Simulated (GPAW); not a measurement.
# NbB2 (P6/mmm) in GPAW: electron localisation function with WC

Aim: the electron localisation function of NbB2 with WC.

All numbers are computed with GPAW 26.7.0; they aren't measurements. Logs are shortened: lines on timing, memory, paths and dates and some standing lists are left out, and cuts for length are marked. The log counts tension as positive stress, the text compression.

## 1. The structure

It takes space group P6/mmm (No. 191, hexagonal). Conventional cell: a = 3.086 Å, b = 3.086 Å, c = 3.306 Å, α = 90.00°, β = 90.00°, γ = 120.00°. Nb (site symmetry 6/mmm) has 12 B at 2.43 Å as nearest neighbours. B (site symmetry -6m2) has 3 B at 1.78 Å as nearest neighbours.

## 2. Electron localisation function, WC

run.py reads:

```python
from ase.dft.bandgap import bandgap
from ase.io import read, write
from ase.units import Bohr, GPa
from gpaw import GPAW, PW, setup_paths
from gpaw.elf import elf_from_dft_calculation

setup_paths.insert(0, '.')

atoms = read('NbB2.cif')

calc = GPAW(mode=PW(680),
            xc='WC',
            kpts={'size': (5, 5, 4), 'gamma': True},
            occupations={'name': 'fermi-dirac', 'width': 0.01},
            nbands=18,
            convergence={'density': 1e-05, 'energy': 1e-05},
            eigensolver={'name': 'davidson', 'niter': 4},
            random=True,
            maxiter=150,
            txt='gpaw.txt')
atoms.calc = calc
energy = atoms.get_potential_energy()
forces = atoms.get_forces()
stress = atoms.get_stress()
calc.write('gs.gpw')
write('result.traj', atoms)
print(f'Energy: {energy:.6f} eV')
print('Forces (eV/A):')
print(forces.round(4))
print('Stress (GPa):', (stress / GPa).round(3))
print('Fermi level:', round(calc.get_fermi_level(), 4), 'eV')
print(f'Gap: {bandgap(calc)[0]:.4f} eV, direct: {bandgap(calc, direct=True)[0]:.4f} eV')

# fields on the real-space grid
write('density.cube', atoms, data=calc.get_pseudo_density() * Bohr**3)
write('potential.cube', atoms, data=calc.get_electrostatic_potential())
write('elf.cube', atoms, data=elf_from_dft_calculation(calc).data)
```

NbB2.cif reads:

```cif
data_NbB2
_cell_length_a 3.08600000
_cell_length_b 3.08600000
_cell_length_c 3.30600000
_cell_angle_alpha 90.00000000
_cell_angle_beta 90.00000000
_cell_angle_gamma 120.00000000
_space_group_name_H-M_alt 'P1'
_space_group_name_Hall 'P 1'
_space_group_IT_number 1
loop_
_space_group_symop_operation_xyz
'x,y,z'
loop_
_atom_site_label
_atom_site_type_symbol
_atom_site_symmetry_multiplicity
_atom_site_Wyckoff_symbol
_atom_site_fract_x
_atom_site_fract_y
_atom_site_fract_z
_atom_site_occupancy
Nb1 Nb 1 a 0.0000000000 0.0000000000 0.0000000000 1
B1 B 1 a 0.6666666667 0.3333333333 0.5000000000 1
B2 B 1 a 0.3333333333 0.6666666667 0.5000000000 1
```

Potentials or basis: PAW data sets generated in the run's folder for this functional, pw.

Started as:

```
$ gpaw-setup -f WC B Nb
$ OMP_NUM_THREADS=1 python run.py
```

gpaw.txt:

```text
__  _  _
 | _ |_)|_||  |
 |__||  | ||/\| - 26.7.0

Input parameters:
  mode=PW(ecut=680.0),
  convergence={'density': 1e-05, 'energy': 1e-05},
  eigensolver=Davidson(niter=4),
  kpts=MonkhorstPack(size=(5, 5, 4), gamma=True),
  maxiter=150,
  nbands=18,
  occupations=Occupations(name='fermi-dirac', width=0.01),
  random=True,
  xc=XC(name='WC')
Initializing wave functions with random numbers

         B  B

       Nb

Atoms  # Å, Bohr magnetons
|   | symbol |         x |        y |        z |    initial magnetic moments |
|---|--------|-----------|----------|----------|-----------------------------|
| 0 |     Nb |  0.000000 | 0.000000 | 0.000000 | ( 0.0000,  0.0000,  0.0000) |
| 1 |      B |  1.543000 | 0.890851 | 1.653000 | ( 0.0000,  0.0000,  0.0000) |
| 2 |      B | -0.000000 | 1.781703 | 1.653000 | ( 0.0000,  0.0000,  0.0000) |

Unit cell  # Å
| periodic |         x |        y |        z |  lengths |     angles |
|----------|-----------|----------|----------|----------|------------|
|      yes |  3.086000 | 0.000000 | 0.000000 | 3.086000 |  90.000000 |
|      yes | -1.543000 | 2.672554 | 0.000000 | 3.086000 |  90.000000 |
|      yes |  0.000000 | 0.000000 | 3.306000 | 3.306000 | 120.000000 |

Number of symmetries: 24
Symmetry operations  # r_c * U_cc + t_c -> r_c
|    | kind |            matrix            |
|----|------|------------------------------|
|  0 |  σ   |  1, 1, 0,  0,-1, 0,  0, 0, 1 |
|  1 |  C2  |  1, 1, 0,  0,-1, 0,  0, 0,-1 |
|  2 |  C6  |  1, 1, 0, -1, 0, 0,  0, 0, 1 |
|  3 |  S6  |  1, 1, 0, -1, 0, 0,  0, 0,-1 |
|  4 |  E   |  1, 0, 0,  0, 1, 0,  0, 0, 1 |
|  5 |  σ   |  1, 0, 0,  0, 1, 0,  0, 0,-1 |
|  6 |  σ   |  1, 0, 0, -1,-1, 0,  0, 0, 1 |
|  7 |  C2  |  1, 0, 0, -1,-1, 0,  0, 0,-1 |
|  8 |  σ   |  0, 1, 0,  1, 0, 0,  0, 0, 1 |
|  9 |  C2  |  0, 1, 0,  1, 0, 0,  0, 0,-1 |
| 10 |  C3  |  0, 1, 0, -1,-1, 0,  0, 0, 1 |
| 11 |  S3  |  0, 1, 0, -1,-1, 0,  0, 0,-1 |
| 12 |  C6  |  0,-1, 0,  1, 1, 0,  0, 0, 1 |
| 13 |  S6  |  0,-1, 0,  1, 1, 0,  0, 0,-1 |
| 14 |  σ   |  0,-1, 0, -1, 0, 0,  0, 0, 1 |
| 15 |  C2  |  0,-1, 0, -1, 0, 0,  0, 0,-1 |
| 16 |  σ   | -1, 0, 0,  1, 1, 0,  0, 0, 1 |
| 17 |  C2  | -1, 0, 0,  1, 1, 0,  0, 0,-1 |
| 18 |  C2  | -1, 0, 0,  0,-1, 0,  0, 0, 1 |
| 19 |  i   | -1, 0, 0,  0,-1, 0,  0, 0,-1 |
| 20 |  C3  | -1,-1, 0,  1, 0, 0,  0, 0, 1 |
| 21 |  S3  | -1,-1, 0,  1, 0, 0,  0, 0,-1 |
| 22 |  σ   | -1,-1, 0,  0, 1, 0,  0, 0, 1 |
| 23 |  C2  | -1,-1, 0,  0, 1, 0,  0, 0,-1 |

BZ-sampling:
  Number of BZ points: 100
  Number of IBZ points: 15

  Monkhorst-Pack size: [5, 5, 4]
  Monkhorst-Pack shift: [0.0, 0.0, 0.125]

K-points  # in reciprocal-cell coordinates
|     |                                coordinates |     weight |
|-----|--------------------------------------------|------------|
|   0 | (  0.00000000,   0.00000000,   0.00000000) | 0.01000000 |
|   1 | (  0.00000000,   0.00000000,   0.25000000) | 0.02000000 |
|   2 | (  0.00000000,   0.00000000,   0.50000000) | 0.01000000 |
|   3 | (  0.20000000,   0.00000000,   0.00000000) | 0.06000000 |
|   4 | (  0.20000000,   0.00000000,   0.25000000) | 0.12000000 |
|   5 | (  0.20000000,   0.00000000,   0.50000000) | 0.06000000 |
|   6 | (  0.40000000,  -0.20000000,   0.00000000) | 0.06000000 |
|   7 | (  0.40000000,  -0.20000000,   0.25000000) | 0.12000000 |
|   8 | (  0.40000000,  -0.20000000,   0.50000000) | 0.06000000 |
|   9 | (  0.40000000,   0.00000000,   0.00000000) | 0.06000000 |
| ... |                                            |            |
|  14 | (  0.40000000,   0.40000000,   0.50000000) | 0.06000000 |

Plane wave coefficients: 1118
Cutoff: 680.0 eV

Spin-components: 1 (collinear spins)
Bands:           18
Projectors:      16
Spin-degeneracy: 2
Datatype:        complex128

Parallelization:
  kpt:    1
  domain: 1
  band:   1

Density:
  Valence electrons: 19.0
  Components: 1
  Grid points: [20 20 20]
  Charge: 0.0  # |e|

Potential:
  Grid points: [20 20 20]

species:
  Nb:
    name:    Niobium
    Z:       41.0
    valence: 13
    core:    28
    charge:  0.0  # [|e|]
    compensation charges:
      type: gauss
      rc: 0.40  # [Å]
      lmax: 2
    cutoffs:
      filter: 2.35  # [Å]
      core: 1.51  # [Å]
    projectors
    | kind |    occ | energy [eV] | rcut [Å] |
    |------|--------|-------------|----------|
    |   4s |  2.000 |     -58.341 |    1.323 |
    |   5s |  1.000 |      -4.013 |    1.323 |
    |   4p |  6.000 |     -34.500 |    1.323 |
    |   5p |  0.000 |      -1.061 |    1.323 |
    |   4d |  4.000 |      -3.048 |    1.244 |
    |    d |        |      24.164 |    1.244 |

    Using partial waves for Nb as LCAO basis

  B:
    name:    Boron
    Z:       5.0
    valence: 3
    core:    2
    charge:  0.0  # [|e|]
    compensation charges:
      type: gauss
      rc: 0.20  # [Å]
      lmax: 2
    cutoffs:
      filter: 1.14  # [Å]
      core: 1.38  # [Å]
    projectors
    | kind |    occ | energy [eV] | rcut [Å] |
    |------|--------|-------------|----------|
    |   2s |  2.000 |      -9.378 |    0.635 |
    |   2p |  1.000 |      -3.551 |    0.635 |
    |    s |        |      17.833 |    0.635 |
    |    p |        |      23.660 |    0.635 |
    |    d |        |       0.000 |    0.635 |

    Using partial waves for B as LCAO basis

Reference energy: -105224.381665  # eV

eigensolver:
  Davidson
  Converge bands: occupied
  niter=4

density mixing:
  MSR1-Mixer
  Pratt-step length: 0.05
  Maximum mixing coefficient: 0.75
  Old densities: 10
  SVD Regularization: 0.005
  Good broyden scale: 1.0
  Trust region scale: 1.0
  Backstep threshold: 4.0
  History deletion threshold: 6.0
  Fourier metric: weight=20.0, sigma=0.015

occupation numbers:
  Fermi-Dirac:
    width: 0.0100  # eV

poisson solver:
  ecut: 5440.0  # eV

xc functional:
  name: WC with 2 nearest neighbor stencil

convergence criteria:
[... 6 lines left out ...]
|iter     | |      energy | eigst |  dens |
|---------|-|-------------|-------|-------|
|iter:   1| |  -30.054976 |       |       |
|iter:   2| |  -29.874000 | -1.20 | -0.83 |
|iter:   3| |  -28.541801 | -1.96 | -0.87 |
|iter:   4| |  -27.460360 | -2.80 | -1.04 |
|iter:   5| |  -27.456464 | -4.32 | -1.73 |
|iter:   6| |  -27.449287 | -4.80 | -2.03 |
|iter:   7| |  -27.448552 | -6.35 | -2.55 |
|iter:   8| |  -27.448272 | -6.41 | -2.85 |
|iter:   9| |  -27.448279 | -9.18c| -3.86 |
|iter:  10| |  -27.448277c| -9.49c| -4.18 |
|iter:  11| |  -27.448277c|-12.46c| -5.56c|

Converged in 11 steps
Energy contributions relative to reference atoms: (reference = -105224.381665)

Energy contributions:
  Kinetic:          15.010980
  Coulomb:         -16.870149
  Zero:             -0.113570
  External:          0.000000
  Xc:              -25.475002
  Entropy:          -0.001072
  Spinorbit:         0.000000
  ----------------------------
  Free energy:     -27.448813
  Extrapolated:    -27.448277

dipole moment: (-5.643736, -9.775238, -12.092152)  # |e|*Ang

Fermi level: 13.899
Eigenvalues  # (at kpt = [0.000, 0.000, 0.000])
| band index |      eig [eV] | occ [0-2] |
|------------|---------------|-----------|
|          0 |       -41.679 |     2.000 |
|          1 |       -17.939 |     2.000 |
|          2 |       -17.436 |     2.000 |
|          3 |       -17.436 |     2.000 |
|          4 |        -0.333 |     2.000 |
|          5 |         9.676 |     2.000 |
[... 10 lines left out ...]
|         16 |        21.688 |     0.000 |
|         17 |        23.071 |     0.000 |

No gap
No difference between direct/indirect transitions

Forces  # eV/Ang
|        x |       y |       z |
|----------|---------|---------|
|  0.00000 | 0.00000 | 0.00000 |  # Nb   0
| -0.00000 | 0.00000 | 0.00000 |  # B    1
|  0.00000 | 0.00000 | 0.00000 |  # B    2

Stress tensor  # eV/Ang^3
|         x |         y |        z |
|-----------|-----------|----------|
| -0.011264 |  0.000000 | 0.000000 |
|  0.000000 | -0.011264 | 0.000000 |
|  0.000000 |  0.000000 | 0.024179 |

# Writing to gs.gpw (mode='')
```

Wall time 9.9 s (1 thread of AMD EPYC 7B13 (Zen 3), shared host); peak memory 0.15 GiB.

Results:

```yaml
Free_energy: -27.4488 eV
Pressure: -0.1 GPa
Band_gap_on_the_k_mesh: none (metal or under the smearing width)
```

Levels at points of the mesh, in eV from the Fermi level:
| k point | band 6 | band 7 | band 8 | band 9 | band 10 | band 11 | band 12 | band 13 |
| --- | --- | --- | --- | --- | --- | --- | --- | --- |
| (0.00, 0.00, 0.00) | -4.22 | -4.22 | -4.22 | -3.07 | 1.40 | 1.40 | 3.28 | 3.28 |
| (0.00, 0.00, 0.50) | -8.53 | -1.87 | -1.87 | -1.65 | -1.65 | -1.05 | -1.05 | 0.74 |

Caveat: the k mesh is coarse (spacing up to 0.48 Å⁻¹), so the values aren't converged; the cutoff is short for stress and forces, so pressures can be off by a GPa or more.
